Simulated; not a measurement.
## SnS under changes of volume

One of the cells (24.863 Å³/atom); the others are scaled copies at fixed shape and fractional positions:

```xyz
4
Lattice="2.0740 -5.7400 0.0000 2.0740 5.7400 0.0000 0.0000 0.0000 4.1770" Properties=species:S:1:pos:R:3 pbc="T T T"
Sn    2.0740    4.3624    3.1327
Sn    2.0740   -4.3624    1.0442
S     2.0740    1.7335    3.1327
S     2.0740   -1.7335    1.0442
```

Measurements of this composition are mostly on another form, of space group No. 62.

| Property | Result |
| --- | --- |
| Program | unnamed code |
| Functional | LDA |
| Potentials or basis | all-electron LAPW, scalar-relativistic |
| Cutoff | 207 eV (chosen from the basis error) |
| Basis error allowed | 0.002 eV/atom |
| k mesh | 7 × 7 × 7 |
| Occupations | fermi-dirac, width 0.05 eV |
| Spin | no spin polarisation |

| volume (Å³/atom) | energy over the lowest point (meV/atom) | pressure (GPa) | gap on the mesh (eV) | largest force (eV/Å) |
| --- | --- | --- | --- | --- |
| 23.371 | 0.00 | -2.6 | 0.59 | 0.241 |
| 23.869 | 9.93 | -3.8 | 0.67 | 0.358 |
| 24.366 | 23.28 | -4.8 | 0.74 | 0.467 |
| 24.863 | 39.67 | -5.7 | 0.81 | 0.569 |
| 25.360 | 58.77 | -6.6 | 0.87 | 0.664 |
| 25.858 | ? | ? | ? | ? |
| 26.355 | 103.88 | -7.9 | 0.97 | 0.835 |

What does the run at 25.858 Å³/atom give?

Energy over the lowest point 80.26 meV/atom; pressure -7.3 GPa; gap on the mesh 0.93 eV; largest force 0.752 eV/Å.

Worked out: A Birch-Murnaghan fit of order 3 (a polynomial in V^(-2/3)) to the other rows has no minimum within the range. It gives 80.29 meV/atom at 25.858 Å³/atom, against the run's 80.26, and -dE/dV = -7.3 GPa, against -7.3. A parabola through the other rows of the gap, of slope 2.65 eV per unit of ln V there, gives 0.92 eV, against the run's 0.93.

Energies are extrapolated to zero smearing.

Caveats: spin-orbit coupling is left out, which moves the levels of the heavy elements; an odd mesh through Γ misses points on the zone boundary, where band edges often lie; the cell was measured hot, at 905 K.

Timing: 7 timed runs behind this (LDA single point; inputs of 4 atoms) took 19 to 20 s of wall time each (median 20 s), on 2 threads of Arm Neoverse V1. Launch command: `dft run input.yaml --threads 2 --pin off --max-ram 8192MiB --backend cpu --events-out ev --progress --plain --runs-dir out`. The hosts were shared, so the times are rough. The program was a development build.
